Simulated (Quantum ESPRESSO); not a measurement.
## BiTe3: Wannier functions under several settings

```
Bi Te
1.0
     2.15840    1.24615    8.29153
    -2.15840    1.24615    8.29153
     0.00000   -2.49230    8.29153
Bi Te
1 3
Direct
  0.60743 0.60743 0.60743
  0.19482 0.19482 0.19482
  0.02272 0.02272 0.02272
  0.77652 0.77652 0.77652
```

The cell comes from a database or a generator and needn't be the stable form of this composition.

All runs used Quantum ESPRESSO 7.5; potentials PseudoDojo 0.4.1 SR PBE standard; k mesh 6 × 6 × 6; given cell; no spin polarisation; cutoff 1088 eV; occupations fermi-dirac, width 0.05 eV.

```csv
level,start,Wannier mesh,spread a function (Å²),RMS miss of the bands (meV)
PBE,atomic projections with disentanglement,4 × 4 × 4,?,?
PBE,"atomic projections with disentanglement, not minimised",4 × 4 × 4,2.21,16
PBE,SCDM with an erfc weight,4 × 4 × 4,2.12,21
```

Q: What stands in the row left open?

A: Spread a function 2.13 Å²; RMS miss of the bands 19 meV.

Caveats: the Wannier minimisation didn't converge (some runs).

For the row left open. Caveat: the Wannier minimisation didn't converge.

Cost: 3 timed runs behind this (inputs of 4 atoms) needed 17 to 18 min of wall time each, on 4 MPI ranks of Intel Xeon 6975P-C (Granite Rapids). The hosts were shared with other jobs.
